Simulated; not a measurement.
## SnPt: strain energy, fitted

SnPt, P6_3/mmc, a = 4.185 Å, c = 5.510 Å. The structure is a COD entry; whether it is the stable form wasn't checked. The program: PBE, PAW, 420 eV, Γ-centred 12×12×10 mesh on 4 atoms, Gaussian smearing 0.10 eV; no spin polarisation. Series: biaxial strain in the a-b plane, c and atoms relaxed; x is the strain in per cent. y is the free energy over the unstrained cell, V0 = 20.893 Å³/atom.

```tsv
x (%)	y (meV/atom)
-3.0	?
-2.0	12.43
-1.0	3.01
0.0	0.00
1.0	3.15
2.0	12.12
3.0	26.48
```

Problem. Fit y = c2 x² + c3 x³ to the other rows, turn c2 into a modulus, and predict the missing energy.

Solution. Least squares on the rows shown. y = 3.0500 x² − 0.033218 x³. In eV per unit strain² c2 is 30.50; M is the biaxial modulus (E = M V0 ε²): 30.50 × 160.2 / (20.893) = 234 GPa. The unstrained cell keeps some stress along the strain, worth a slope of 0.10 meV/atom per %, which the form leaves out. At x = -3.0 the fit asked for gives 28.35 meV/atom. The run gave 28.36 meV/atom, so the fit is 0.01 meV/atom too low, within the rms miss on the fitted rows (0.11 meV/atom).

Spin–orbit coupling is left out, which can shift energies with elements as heavy as these.

Cost: 7 runs of about 16 core-minutes in all, on Arm Neoverse N1 (shared hosts).